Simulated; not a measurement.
# Sr3ZnIrO6, one structure, two calculations

Cell: a computed structure from the Materials Project (it need not be an observed phase), atoms as given.

```yaml
crystal:
  lattice:
    - [4.84298, 2.79610, 3.80659]
    - [-4.84298, 2.79610, 3.80659]
    - [0.00000, -5.59219, 3.80659]
  atoms:
    - { symbol: Sr, position: [0.61230, 0.88770, 0.25000] }
    - { symbol: Sr, position: [0.25000, 0.61230, 0.88770] }
    - { symbol: Sr, position: [0.88770, 0.25000, 0.61230] }
    - { symbol: Sr, position: [0.38771, 0.11230, 0.75000] }
    - { symbol: Sr, position: [0.75000, 0.38771, 0.11230] }
    - { symbol: Sr, position: [0.11230, 0.75000, 0.38771] }
    - { symbol: Zn, position: [0.75000, 0.75000, 0.75000] }
    - { symbol: Zn, position: [0.25000, 0.25000, 0.25000] }
    - { symbol: Ir, position: [0.50000, 0.50000, 0.50000] }
    - { symbol: Ir, position: [0.00000, 0.00000, 0.00000] }
    - { symbol: O, position: [0.28468, 0.95957, 0.09416] }
    - { symbol: O, position: [0.09416, 0.28468, 0.95957] }
    - { symbol: O, position: [0.95957, 0.09416, 0.28468] }
    - { symbol: O, position: [0.54043, 0.21532, 0.40585] }
    - { symbol: O, position: [0.40585, 0.54043, 0.21532] }
    - { symbol: O, position: [0.21532, 0.40585, 0.54043] }
    - { symbol: O, position: [0.71532, 0.04043, 0.90585] }
    - { symbol: O, position: [0.90585, 0.71532, 0.04043] }
    - { symbol: O, position: [0.04043, 0.90585, 0.71532] }
    - { symbol: O, position: [0.45957, 0.78468, 0.59415] }
    - { symbol: O, position: [0.78468, 0.59415, 0.45957] }
    - { symbol: O, position: [0.59415, 0.45957, 0.78468] }
```

Atoms are numbered from 1 in the order listed; like atoms form one site, named after its first atom.

First run. All values are calculated (DFT, PBE, plane waves and PAW, scalar-relativistic, collinear spin, 420 eV cutoff, Γ-centred 3×3×3 k-points, Fermi–Dirac smearing 0.02 eV), not measured. Start moments as typed (μB): 1 on each Ir, none on the rest.

| site | atom | V_zz (10²¹ V/m²) | η | m (μB) |
| --- | --- | --- | --- | --- |
| Sr | 1 | 3.42 | 0.01 | 0.00 |
| Zn | 7 | -3.31 | 0.00 | 0.01 |
| Ir | 9 | -3.44 | 0.00 | 0.44 |
| O | 11 | 6.61 | 0.68 | 0.06 |

Second run. The same atoms and settings, except that the mesh is 5×5×5 and the Fermi–Dirac smearing is 0.05 eV.

Problem. Given the first result, estimate the second.

Solution. 

```tsv
site	atom	V_zz	η	change of V_zz	m (μB)
Sr	1	3.42	0.01	0.00	0.00
Zn	7	-3.36	0.00	-0.05	0.01
Ir	9	-4.34	0.00	-0.90	0.43
O	11	6.61	0.66	0.00	0.06
```

The largest change of V_zz is on Ir, from -3.44 to -4.34. In per cent, |V_zz| changes by 0 on Sr, +1 on Zn, +26 on Ir, 0 on O (all sites that start above 2).

Spin–orbit coupling is left out, which by the program's warning shifts gradients at and beside heavy atoms such as Ir by some per cent, and by up to a factor of two. Semilocal functionals can leave a metal where correlation in the d or f shell opens a gap in the real compound, and that would change the values at and beside Ir. All moments are parallel here, as the start or the cell imposes; many such compounds order antiparallel, where fields and spin densities carried over to other atoms largely cancel. The magnetic order is the one that the run reached from its start moments, not necessarily the measured one (the real compound may not order at all).

Run times: of two timed runs behind this (inputs of 22 atoms), the shorter took 81 s of wall time and the longer 3.3 min, on one thread of Arm Neoverse V2. Launch command: `dft run input.yaml --threads 1 --pin off --max-ram 3072MiB --backend cpu --events-out ev --progress --plain --runs-dir out`. The hosts were shared with other jobs. The program was a development build.
